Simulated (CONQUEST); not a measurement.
The system is C.

```
C
1.0
     2.52207    0.00000    0.00000
     0.00000    2.52207    0.00000
     0.00000    0.00000    3.56674
C
4
Direct
  0.00000 0.50000 0.25000
  0.50000 0.00000 0.75000
  0.00000 0.00000 0.50000
  0.50000 0.50000 0.00000
```

This isn't the form of C at room conditions, which is graphite.

Program: CONQUEST 1.3. Alike in all runs: task single point; no spin polarisation; cell as given; smearing fermi-dirac 0.05 eV.

Task: Order these runs on this cell by their pressure, lowest first.
A. level PBE; potentials or basis PseudoDojo NC PBE, SZ, grid cutoff 120 Ha; k mesh 8 × 8 × 6
B. level PBE; potentials or basis PseudoDojo NC PBE, SZP, grid cutoff 120 Ha; k mesh 8 × 8 × 6
C. level PBE; potentials or basis PseudoDojo NC PBE, DZ, grid cutoff 120 Ha; k mesh 8 × 8 × 6
D. level RPBE; potentials or basis PseudoDojo NC PBEsol, SZP, grid cutoff 120 Ha; k mesh 9 × 9 × 6
E. level PBE; potentials or basis PseudoDojo NC PBE, DZP, grid cutoff 120 Ha; k mesh 10 × 10 × 8

Result: E (7.7 GPa), C (13.5 GPa), B (18.5 GPa), D (20.4 GPa), A (23.2 GPa).

Caveats: the basis of atomic orbitals isn't converged, which shifts pressures, moduli and gaps; the run breaks the cell's symmetry a little; the atomic basis is small (some runs); the box holds several primitive cells, so bands are folded and the points are those of the box's own zone (some runs); so large a pressure means that the cell lies far from this level's equilibrium, or that cutoff or potentials fall short (some runs); the potentials were made for another functional, which shifts forces and pressure (some runs).

Wall times: PBE single point (4 runs), 6.6 s to 2.8 min each; RPBE single point, 28 s. They ran on one thread of various AMD EPYC and Intel Xeon processors. Launch command: `Conquest`. This isn't a like-for-like benchmark. The hosts were shared with other jobs, which can slow a run.
